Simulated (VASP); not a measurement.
# AlAs (F-43m) in VASP: further runs

Runs on AlAs. Level: PBE. Tasks: G0W0 quasiparticle levels.

All numbers are computed with VASP 6.6.1; they aren't measurements. Logs are shortened: lines on timing, memory, paths and dates and some standing lists are left out, and cuts for length are marked.

## (1) The crystal as given

It takes space group F-43m (No. 216, cubic). Conventional cell: a = 5.661 Å, b = 5.661 Å, c = 5.661 Å, α = 90.00°, β = 90.00°, γ = 90.00°. Around As (site symmetry -43m) lie 4 Al at 2.45 Å. Around Al (site symmetry -43m) lie 4 As at 2.45 Å.

## (2) G0W0 quasiparticle levels, PBE

Contents of POSCAR:

```
AlAs
1.0
    0.0000000000      2.8304000000      2.8304000000
    2.8304000000      0.0000000000      2.8304000000
    2.8304000000      2.8304000000      0.0000000000
As Al
1 1
Direct
    0.7500000000      0.7500000000      0.7500000000
    0.0000000000      0.0000000000      0.0000000000
```

Contents of INCAR.step1:

```
PREC     = Accurate       # precision mode
ENCUT    = 450            # plane-wave cutoff, eV
EDIFF    = 1E-8           # SCF threshold, eV
ISMEAR   = 0              # smearing method
SIGMA    = 0.01           # smearing width, eV
LREAL    = False          # projectors in reciprocal space
LASPH    = True           # aspherical terms in the spheres
NELM     = 100            # most SCF steps
ALGO     = Normal         # electronic algorithm
LWAVE    = True           # write WAVECAR
LCHARG   = False          # write CHGCAR
GGA      = PE             # functional
```

Contents of INCAR.step2:

```
PREC     = Accurate       # precision mode
ENCUT    = 450            # plane-wave cutoff, eV
EDIFF    = 1E-8           # SCF threshold, eV
ISMEAR   = 0              # smearing method
SIGMA    = 0.01           # smearing width, eV
LREAL    = False          # projectors in reciprocal space
LASPH    = True           # aspherical terms in the spheres
NELM     = 1              # most SCF steps
ALGO     = Exact          # electronic algorithm
LWAVE    = True           # write WAVECAR
LCHARG   = False          # write CHGCAR
GGA      = PE             # functional
NBANDS   = 185            # bands
LOPTICS  = True           # frequency-dependent dielectric function
ISTART   = 1
```

Contents of INCAR.step3:

```
PREC     = Accurate       # precision mode
ENCUT    = 450            # plane-wave cutoff, eV
EDIFF    = 1E-8           # SCF threshold, eV
ISMEAR   = 0              # smearing method
SIGMA    = 0.01           # smearing width, eV
LREAL    = False          # projectors in reciprocal space
LASPH    = True           # aspherical terms in the spheres
ALGO     = EVGW0          # electronic algorithm
LWAVE    = False          # write WAVECAR
LCHARG   = False          # write CHGCAR
GGA      = PE             # functional
NELMGW   = 1            
NBANDS   = 185            # bands
ENCUTGW  = 50             # cutoff of the response function
NOMEGA   = 48             # frequency points
PRECFOCK = Fast         
ISTART   = 1            
NBANDSGW = 12
```

Contents of KPOINTS:

```
Automatic mesh
0
Gamma
  3 3 3
```

Potentials or basis: VASP PAW PBE potentials, release 64 (As_GW, Al_GW).

Launch:

```bash
$ cat potpaw_PBE.64/As_GW/POTCAR potpaw_PBE.64/Al_GW/POTCAR > POTCAR
$ cp INCAR.step1 INCAR
$ mpirun -np 1 vasp_std > vasp.out
$ cp INCAR.step2 INCAR
$ mpirun -np 1 vasp_std > vasp.out
$ cp INCAR.step3 INCAR
$ mpirun -np 1 vasp_std > vasp.out
```

OUTCAR:

```text
PREC = Accurate
   ENCUT = 450
   EDIFF = 1E-8
   ISMEAR = 0
   LREAL = False
   LASPH = True
   GGA = PE
   NELMGW = 1
   ENCUTGW = 50
   PRECFOCK = Fast
   ISTART = 1

 Found      4 irreducible k-points:

 Following reciprocal coordinates:
            Coordinates               Weight
  0.000000  0.000000  0.000000      1.000000
  0.333333  0.000000  0.000000      8.000000
  0.333333  0.333333  0.000000      6.000000
 -0.333333  0.333333  0.000000     12.000000
   k-points           NKPTS =      4   k-points in BZ     NKDIM =     27   number of bands    NBANDS=    185
   number of dos      NEDOS =    301   number of ions     NIONS =      2
   total plane-waves  NPLWV =  21952
   dimension x,y,z NGX =    28 NGY =   28 NGZ =   28
   dimension x,y,z NGXF=    56 NGYF=   56 NGZF=   56
   ions per type =               1   1
   NGX,Y,Z   is equivalent  to a cutoff of  11.63, 11.63, 11.63 a.u.
   NGXF,Y,Z  is equivalent  to a cutoff of  23.26, 23.26, 23.26 a.u.
 SYSTEM =  unknown system
   PREC   = accura    normal or accurate (medium, high low for compatibility)
   ISTART =      1    job   : 0-new  1-cont  2-samecut
   ICHARG =      0    charge: 1-file 2-atom 10-const
   ISPIN  =      1    spin polarized calculation?
   LNONCOLLINEAR =      F non collinear calculations
   LSORBIT =      F    spin-orbit coupling
   LASPH  =      T    aspherical Exc in radial PAW
   ENCUT  =  450.0 eV  33.07 Ry    5.75 a.u.   6.92  6.92  6.92*2*pi/ulx,y,z
   NELM   =     60;   NELMIN=  2; NELMDL=  0     # of ELM steps
   EDIFF  = 0.1E-07   stopping-criterion for ELM
   LREAL  =      F    real-space projection
   EDIFFG = 0.1E-06   stopping-criterion for IOM
   NSW    =      0    number of steps for IOM
   IBRION =     -1    ionic relax: 0-MD 1-quasi-New 2-CG
   NFREE  =      0    steps in history (QN), initial steepest desc. (CG)
   ISIF   =      0    stress and relaxation
   ISYM   =      3    0-nonsym 1-usesym 2-fastsym
   POTIM  = 0.5000    time-step for ionic-motion
   TEBEG  =    0.0;   TEEND  =   0.0 temperature during run
   PSTRESS=    0.0 pullay stress
   NELECT =       8.0000    total number of electrons
   NUPDOWN=      -1.0000    fix difference up-down
   EMIN   =  10.00;   EMAX   =-10.00  energy-range for DOS
   EFERMI =   0.00;   METHOD = LEGACY
   ISMEAR =     0;   SIGMA  =   0.01  broadening in eV -4-tet -1-fermi 0-gaus
   EFERMI_NEDOS =   21; number of points for ismear=-14 and -15
   IALGO  =     38    algorithm
   IMIX   =      4    mixing-type and parameters
     AMIX     =   0.40;   BMIX     =  1.00
     AMIX_MAG =   1.60;   BMIX_MAG =  1.00
  volume/ion in A,a.u.               =      22.67       153.02
  Fermi-wavevector in a.u.,A,eV,Ry     =   0.918150  1.735052 11.469706  0.843000
  Thomas-Fermi vector in A             =   2.043199
   LORBIT       =      0    0 simple, 1 ext, 2 COOP (PROOUT), +10 PAW based schemes
   GGA     = PE    functional components
   LHFCALC =     T    Hartree Fock is set to
   PRECFOCK=fast      Normal, Fast or Accurate (Low or Medium for compatibility)
   ENCUT4O =  -1.0   cutoff for four orbital integrals eV
   NKREDX  =     1    reduce k-point grid by
   NKREDY  =     1    reduce k-point grid by
   NKREDZ  =     1    reduce k-point grid by
   AEXX    =    1.0000 exact exchange contribution
   HFSCREEN=    0.0000 screening length (either q_TF or 0.3 A-1)
   HFSCREENC=   0.0000 screening length for correlation (either q_TF or 0.3 A-1)
   ENCUTFOCK=  -1.0 apply spherical cutoff to Coloumb kernel
   IVDW    =     0    specifies the selected vdW correction
   LEPSILON=     F    determine dielectric tensor
   LRPA    =     F    only Hartree local field effects (RPA)
   LRPAFORCE           =     F    calculate RPA forces
   ENCUTGW             =  50.0    cutoff for response function in eV
   ENCUTGWSOFT         =  40.0    soft cutoff for Coulomb kernel in GW response function in eV
   ENCUTLF             =  -1.0    cutoff for local field effects
   NELMGW              =     1    number of iterations in solving QP/BSE equation
   NELMHF              =     1    number of iterations in the inner HF iteration
   NKREDLFX            =     1    NKREDLFY  =   1   NKREDLFZ  =   1
 non-spin polarized calculation
 Gauss-broadening in eV      SIGMA  =   0.01
  energy-cutoff  :      450.00
  volume of cell :       45.35
 maximum number of plane-waves:      1002
  NGX = 16; NGY = 16; NGZ = 16
   NGX = 13   NGY = 13   NGZ = 13
 maximum number of plane-waves:        39
 NGX is ok and might be reduce to    10

 QP shifts <psi_nk| G(iteration)W_0 |psi_nk>: iteration 1
 for sc-GW calculations column KS-energies equals QP-energies in previous step
 and V_xc(KS)=  KS-energies - (<T + V_ion + V_H > + <T+V_H+V_ion>^1  + <V_x>^1)

 k-point   1 :       0.0000    0.0000    0.0000
  band No.  KS-energies  QP-energies   sigma(KS)   V_xc(KS)     V^pw_x(r,r')   Z            occupation Imag(sigma)

      1      -8.3334      -8.6576     -11.3269     -10.8834     -17.8582       0.7313       2.0000       1.2696
      2       3.5353       3.2846     -11.6190     -11.2964     -13.6192       0.7771       2.0000       0.0805
      3       3.5353       3.2846     -11.6190     -11.2964     -13.6192       0.7771       2.0000       0.0805
      4       3.5353       3.2846     -11.6190     -11.2964     -13.6192       0.7771       2.0000       0.0805
      5       5.5669       6.1228      -9.1993      -9.9194      -5.1830       0.7719       0.0000      -0.0859
      6       7.7457       8.0240      -8.7625      -9.1275      -4.4303       0.7625       0.0000      -0.1115
      7       7.7457       8.0240      -8.7625      -9.1275      -4.4303       0.7625       0.0000      -0.1115
      8       7.7457       8.0240      -8.7625      -9.1275      -4.4303       0.7625       0.0000      -0.1115
      9      12.3652      12.2579      -7.5739      -7.4384      -2.1530       0.7928       0.0000      -0.3621
     10      12.4762      12.7448      -8.7154      -9.0745      -3.6484       0.7478       0.0000      -0.2089
     11      12.4762      12.7448      -8.7154      -9.0745      -3.6484       0.7478       0.0000      -0.2089
     12      14.9039      14.7917      -7.7132      -7.5650      -1.9594       0.7573       0.0000      -0.5434

 k-point   2 :       0.3333    0.0000    0.0000
  band No.  KS-energies  QP-energies   sigma(KS)   V_xc(KS)     V^pw_x(r,r')   Z            occupation Imag(sigma)
[... 33 lines left out ...]
      1      -6.4706      -6.5672     -11.8788     -11.7393     -17.8755       0.6923       2.0000       0.8589
      2      -1.5716      -2.0424     -10.6181      -9.9714     -13.9439       0.7280       2.0000       0.2363
      3      -0.0238      -0.5346     -10.3386      -9.6572     -12.8616       0.7496       2.0000       0.1481
      4       1.9772       1.6003     -11.1436     -10.6484     -13.3800       0.7611       2.0000       0.0976
      5       6.0685       6.1883      -8.1894      -8.3442      -4.1210       0.7744       0.0000      -0.0880
      6       9.8457      10.1256      -9.0736      -9.4414      -4.5482       0.7609       0.0000      -0.1654
      7      10.7797      11.0754      -8.9194      -9.3165      -3.8466       0.7445       0.0000      -0.2302
      8      11.0998      11.4474      -9.0879      -9.5560      -3.9734       0.7426       0.0000      -0.2387
      9      11.4261      11.6954      -8.9065      -9.2668      -3.8191       0.7473       0.0000      -0.2368
     10      12.3725      12.5529      -8.6255      -8.8635      -3.5306       0.7582       0.0000      -0.2625
     11      17.8105      17.7974      -8.0374      -8.0199      -2.0343       0.7520       0.0000      -0.6904
     12      18.2421      18.2175      -8.1814      -8.1484      -2.0993       0.7476       0.0000      -0.7579
```

Wall time 16 s (1 thread of Intel Xeon 6975P-C (Granite Rapids), shared host); peak memory 0.28 GiB.

These settings aren't checked as converged: the numbers below hold their error.

Results:

```yaml
Band_gap_on_the_k_mesh_mean-field_level: 1.92 eV, indirect (least direct gap 2.03 eV)
Quasiparticle_gap: 2.25 eV
Least_direct_quasiparticle_gap: 2.84 eV
```

Caveat: the k mesh is coarse (spacing up to 0.64 Å⁻¹), so the values aren't converged; bands, screening cutoff and mesh are small and nothing is extrapolated, so the quasiparticle values aren't converged; an odd mesh through Γ misses points on the zone boundary, where band edges often lie.

(Continued in part 2 of 2.)
